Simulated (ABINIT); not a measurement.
HRh:

```
Rh H
1.0
     0.00000    2.01248    2.01248
     2.01248    0.00000    2.01248
     2.01248    2.01248    0.00000
Rh H
1 1
Cartesian
  0.0000 0.0000 0.0000
  2.0125 2.0125 2.0125
```

The cell comes from a database or a generator and needn't be the stable form of this composition.

```yaml
Program: ABINIT 10.8.3 (patched build)
Task: single point
Functional: PBE
Potentials_or_basis: JTH PAW PBE v2.0
Cutoff: 680 eV
k_mesh: 11 × 11 × 11
Occupations: fermi-dirac, width 0.05 eV
Spin: no spin polarisation
```

On this cell: pressure 2.2 GPa; largest force zero by symmetry; band gap on the k mesh none (metal or under the smearing width).

The same run follows on a disturbed copy (atoms moved at random, drawn with an rms of 0.05 Å):

```
CELL_PARAMETERS angstrom
0.00000 2.01248 2.01248
2.01248 0.00000 2.01248
2.01248 2.01248 0.00000
ATOMIC_POSITIONS crystal
Rh 0.00678 0.97887 0.98294
H 0.48895 0.51644 0.50036
```

Question: What changes?

Answer: The energy (extrapolated to zero smearing) moves by +1.1 meV/atom; pressure 2.8 GPa; largest force 0.045 eV/Å; band gap on the k mesh none (metal or under the smearing width).

Forces in eV/Å, atoms in the order of the input:
```
Rh   0.044 -0.001  0.010
H   -0.044  0.001 -0.010
```

Stress tensor (GPa, compression positive):
```
 3.26  0.00 -0.05
 0.00  2.49 -0.01
-0.05 -0.01  2.59
```

Of two timed runs behind this (PBE single point; inputs of 2 atoms), the shorter took 17 s of wall time and the longer 2.8 min, on one thread of Arm Neoverse V2. Launch command: `abinit run.abi > log 2>&1`. The hosts were shared with other jobs, which can slow a run.
